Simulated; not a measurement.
## K$_{2}$PtCl$_{4}$: levels and charges under dearer methods

A database entry relaxed whole under r2SCAN at zero pressure (P4/mmm, No. 123):

```yaml
crystal:
  lattice:
    - [7.03386, 0.00000, 0.00000]
    - [0.00000, 7.03386, 0.00000]
    - [0.00000, 0.00000, 4.12583]
  atoms:
    - { symbol: Pt, position: [0.50000, 0.50000, 0.50000] }
    - { symbol: Cl, position: [0.73277, 0.26723, 0.50000] }
    - { symbol: Cl, position: [0.73277, 0.73277, 0.50000] }
    - { symbol: Cl, position: [0.26723, 0.73277, 0.50000] }
    - { symbol: Cl, position: [0.26723, 0.26723, 0.50000] }
    - { symbol: K, position: [0.00000, 0.50000, 0.00000] }
    - { symbol: K, position: [0.50000, 0.00000, 0.00000] }
```

Single points on this cell with plane-wave PAW DFT (r2SCAN 500 eV, hybrids 420 eV; fermi-dirac occupations of width 0.020 eV; no moments): r2SCAN on a 4×4×8 Γ-centred mesh; r2SCAN with spin-orbit coupling on a 4×4×8 Γ-centred mesh; HSE06 on a 4×4×6 Γ-centred mesh; PBE0 on a 4×4×6 Γ-centred mesh.

Question: How do gap, pressure and charges move from level to level?

Answer: The runs give:

```csv
level,"gap (eV), or kind",pressure (GPa),Bader charge of Pt (e),Bader charge of Cl (e),Bader charge of K (e)
r2SCAN,2.17,0.0,+0.56,-0.58,+0.87
r2SCAN with spin-orbit coupling,1.92,0.1,+0.57,-0.58,+0.87
HSE06,3.36,0.3,+0.57,-0.58,+0.87
PBE0,4.13,0.2,+0.58,-0.58,+0.87
```

Under r2SCAN the gap is 2.17 eV, over mesh and band path. HSE06 moves it by +1.20 eV and PBE0 by +1.96 eV; PBE0 keeps its exact exchange at long range, which widens the gap over HSE06's by 0.76 eV on their common mesh. Spin-orbit coupling moves the r2SCAN gap by -0.25 eV, which the hybrid values lack.

Caveats: the relaxation kept the start's symmetry; HSE06 is read on its mesh and at the zone's corners, PBE0 on its mesh alone; hybrid pressures are good to a few tenths of a GPa; pressure is positive in compression.

Run times: 5 timed runs behind this (inputs of 7 atoms) took 32 s to 5.5 min of wall time each (median 2 min), on 2 threads of Intel Xeon 6975P-C (Granite Rapids). Launch command: `dft run input.yaml --threads 2 --pin off --max-ram 5632MiB --backend cpu --events-out ev --progress --plain --runs-dir out`. The hosts were shared, so the times are rough. The program was a development build.
